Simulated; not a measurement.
The system is YZn.

```
Y Zn
1.0
     3.56000    0.00000    0.00000
     0.00000    3.56000    0.00000
     0.00000    0.00000    3.56000
Y Zn
1 1
Direct
  0.00000 0.00000 0.00000
  0.50000 0.50000 0.50000
```

* Program: an electronic-structure code
* Task: relaxation of cell and atoms
* Functional: PBEsol
* Potentials or basis: built-in PAW
* Cutoff: 420 eV (not typed: the program's choice for these potentials)
* k mesh: 8 × 8 × 8
* Occupations: fermi-dirac, width 0.05 eV
* Spin: no spin polarisation

At the start: volume 22.56 Å³/atom.

**Question.** How do energy, volume and symmetry change on relaxing?

**Answer.** It ends after 4 steps and the volume is 21.87 Å³/atom (-3.1 %); space group Pm-3m (No. 221, to 0.05 Å).

The path:
| step | energy change (eV) | largest force (eV/Å) | volume (Å³) |
| --- | --- | --- | --- |
| 1 | 0.0000 | 0.0000 | 45.12 |
| 2 | -0.0078 | 0.0000 | 43.14 |
| 3 | -0.0092 | 0.0000 | 43.73 |
| 4 | -0.0090 | 0.0000 | 43.73 |

Final structure:
```xyz
2
Lattice="3.5232 0.0000 0.0000 0.0000 3.5232 0.0000 0.0000 0.0000 3.5232" Properties=species:S:1:pos:R:3 pbc="T T T"
Y     0.0000    0.0000    0.0000
Zn    1.7616    1.7616    1.7616
```

Caveat: the plane-wave basis is chosen anew once the cell has moved, so the energies of steps on either side of that aren't comparable; the PAW data sets come from PBE, with cores solved anew for the run's functional, which leaves a small shift of forces and pressure.

Cost: the PBEsol cell relaxation behind this (2 atoms in its input) took 3.8 s (wall time) on 2 threads of Arm Neoverse V1, with a peak memory of 0.33 GiB. The command was `dft run input.yaml --threads 2 --pin off --max-ram 5632MiB --backend cpu --events-out ev --progress --plain --runs-dir out`. The host was shared with other jobs. The program was a development build.
